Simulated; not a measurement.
# TiSi: the effect of functional

TiSi:

```xyz
2
Lattice="3.8735 0.0000 0.0000 0.0000 1.8421 2.1814 0.0000 -1.8421 2.1814" Properties=species:S:1:pos:R:3 pbc="T T T"
Ti    0.0000    0.0000    0.1956
Si    1.9367    0.0000    2.4287
```

The cell comes from a database or a generator and needn't be the stable form of this composition.

The cell isn't the ideal one: volume scaled by 1.06.

Alike in all runs:

* Program: an electronic-structure code
* Task: single point
* Potentials or basis: all-electron LAPW, scalar-relativistic
* Cutoff: 228 eV (chosen from the basis error)
* Basis error allowed: 0.001 eV/atom
* k mesh: 7 × 10 × 10
* Occupations: fermi-dirac, width 0.05 eV
* Spin: no spin polarisation

Q: One run gave: pressure -11.1 GPa; largest force 0.02 eV/Å. Which functional did it use?
A. LDA
B. r2SCAN
C. PBEsol

A: C.

| functional | pressure (GPa) | largest force (eV/Å) |
| --- | --- | --- |
| LDA | -14.2 | 0.02 |
| PBEsol | -11.1 | 0.02 |
| r2SCAN | -9.0 | 0.03 |

Wall time of the runs with 2 atoms in the input: PBEsol single point, 38 s; LDA single point, 38 s; r2SCAN single point, 50 s. They ran on one thread of Arm Neoverse N1. Each time covers all that its run computed. The hosts were shared with other jobs. The program was a development build.
